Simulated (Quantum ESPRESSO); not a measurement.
YGa2:

```
Y Ga
1.0
     4.21700    0.00000    0.00000
    -2.10850    3.65203    0.00000
     0.00000    0.00000    4.11100
Y Ga
1 2
Direct
  0.00000 0.00000 0.00000
  0.66667 0.33333 0.50000
  0.33333 0.66667 0.50000
```

```yaml
Program: Quantum ESPRESSO 7.5
Task: single point
Functional: PBE
Potentials_or_basis: SSSP 1.3 efficiency PBE
Cutoff: 952 eV
Density_cutoff: 7619 eV
k_mesh: 7 × 7 × 7
Occupations: fermi-dirac, width 0.05 eV
Spin: no spin polarisation
```

On this cell: pressure -0.1 GPa; largest force under 0.003 eV/Å; band gap on the k mesh none (metal or under the smearing width).

The same run follows on a disturbed copy (atoms moved at random, drawn with an rms of 0.05 Å):

```
Y Ga
1.0
     4.21700    0.00000    0.00000
    -2.10850    3.65203    0.00000
     0.00000    0.00000    4.11100
Y Ga
1 2
Direct
  0.01211 0.00052 0.99727
  0.67040 0.33980 0.49469
  0.34084 0.67106 0.50134
```

Q: What does the disturbed cell give?

A: The energy (extrapolated to zero smearing) moves by +2.0 meV/atom; pressure 0.0 GPa; largest force 0.290 eV/Å; band gap on the k mesh none (metal or under the smearing width).

Forces in eV/Å, atoms in the order of the input:
```
Y   -0.162  0.076  0.013
Ga   0.268 -0.109 -0.006
Ga  -0.106  0.033 -0.007
```

Stress tensor (GPa, compression positive):
```
 0.13 -0.33 -0.01
-0.33 -0.13  0.01
-0.01  0.01 -0.03
```

Run times: of two timed runs behind this (PBE single point; inputs of 3 atoms), the shorter took 4.2 min of wall time and the longer 15 min, on one thread of Arm Neoverse V1. Launch command: `OMP_NUM_THREADS=1 pw.x -in pw.in > pw.out`. The hosts were shared, so the times are rough.
